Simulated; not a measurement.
# TaSeS under changes of volume

One of the cells (21.778 Å³/atom); the others are scaled copies at fixed shape and fractional positions:

```xyz
3
Lattice="3.4333 0.0000 0.0000 -1.7167 2.9733 0.0000 0.0000 0.0000 6.3999" Properties=species:S:1:pos:R:3 pbc="T T T"
Ta    0.0000    0.0000    0.0678
Se    1.7167    0.9911    4.7610
S     0.0000    1.9822    1.5712
```

The cell comes from a database or a generator and needn't be the stable form of this composition.

```yaml
Program: an electronic-structure code
Functional: PBEsol
Potentials_or_basis: all-electron LAPW, scalar-relativistic
Cutoff: 289 eV (chosen from the basis error)
Basis_error_allowed: 0.001 eV/atom
k_mesh: 9 × 9 × 4
Occupations: fermi-dirac, width 0.05 eV
Spin: no spin polarisation
```

```csv
volume (Å³/atom),energy over the lowest point (meV/atom),pressure (GPa),largest force (eV/Å)
20.471,4.12,2.9,0.533
20.907,0.00,0.2,0.196
21.342,2.76,-2.2,0.132
21.778,11.69,-4.3,0.420
22.213,26.17,-6.3,0.688
22.649,?,?,?
23.085,69.58,-9.6,1.164
```

What does the run at 22.649 Å³/atom give?

Energy over the lowest point 45.64 meV/atom; pressure -8.0 GPa; largest force 0.935 eV/Å.

Worked out: A Birch-Murnaghan fit of order 3 (a polynomial in V^(-2/3)) to the other rows has its minimum at 20.94 Å³/atom with B0 = V·E''(V) = 121 GPa and B' = 4.2 at fixed shape and positions, which overstates the stiffness. It gives 45.63 meV/atom at 22.649 Å³/atom, against the run's 45.64, and -dE/dV = -8.0 GPa, against -8.0.

Energies are extrapolated to zero smearing.

Caveats: this functional lacks dispersion, which binds the layers, so the pressure and a relaxed spacing across them are unreliable; forces of over 1 eV/Å show positions far from the minimum, so gaps and moduli don't describe the material at rest (some runs).

Timing: 7 timed runs behind this (PBEsol single point; inputs of 3 atoms) took 28 to 29 s of wall time each (median 29 s), on 2 threads of Arm Neoverse V2. Launch command: `dft run input.yaml --threads 2 --pin off --max-ram 8192MiB --backend cpu --events-out ev --progress --plain --runs-dir out`. The hosts were shared, and the program was a development build.
